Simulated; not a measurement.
Crystal: CdO2.

```
Cd O
1.0
     3.47623    0.00000    0.00000
    -1.73811    3.01050    0.00000
     0.00000    0.00000    4.14808
Cd O
1 2
Direct
  0.00000 0.00000 0.00000
  0.33333 0.66667 0.24422
  0.66667 0.33333 0.75578
```

The cell comes from a database or a generator and needn't be the stable form of this composition.

* Program: an electronic-structure code
* Task: single point
* Functional: PBEsol
* Potentials or basis: all-electron LAPW, scalar-relativistic
* Cutoff: 336 eV (chosen from the basis error)
* Basis error allowed: 0.001 eV/atom
* k mesh: 9 × 9 × 7
* Occupations: fermi-dirac, width 0.05 eV
* Spin: no spin polarisation

On this cell: pressure -10.5 GPa; largest force 0.310 eV/Å; band gap on the k mesh none (metal or under the smearing width).

The same run follows on a disturbed copy (atoms moved at random, drawn with an rms of 0.05 Å):

```
CELL_PARAMETERS angstrom
3.47623 0.00000 0.00000
-1.73811 3.01050 0.00000
0.00000 0.00000 4.14808
ATOMIC_POSITIONS crystal
Cd 0.99450 0.00472 0.99246
O 0.34136 0.66529 0.24291
O 0.68025 0.34163 0.74211
```

Problem. What does the disturbed cell give?

Solution. The energy (extrapolated to zero smearing) moves by +10.6 meV/atom; pressure -11.3 GPa; largest force 0.485 eV/Å; band gap on the k mesh none (metal or under the smearing width).

Forces in eV/Å, atoms in the order of the input:
```
Cd   0.483 -0.034  0.002
O   -0.240  0.001 -0.389
O   -0.244  0.034  0.387
```

Stress tensor (GPa, compression positive):
```
-11.54   0.01   0.02
  0.01 -11.91  -0.02
  0.02  -0.02 -10.30
```

Timing: of two timed runs behind this (PBEsol single point; inputs of 3 atoms), the shorter took 6.1 s of wall time and the longer 38 s, on 2 threads of AMD EPYC 9R45 (Zen 5). Launch command: `dft run input.yaml --threads 2 --pin off --max-ram 8192MiB --backend cpu --events-out ev --progress --plain --runs-dir out`. The hosts were shared, and the program was a development build.
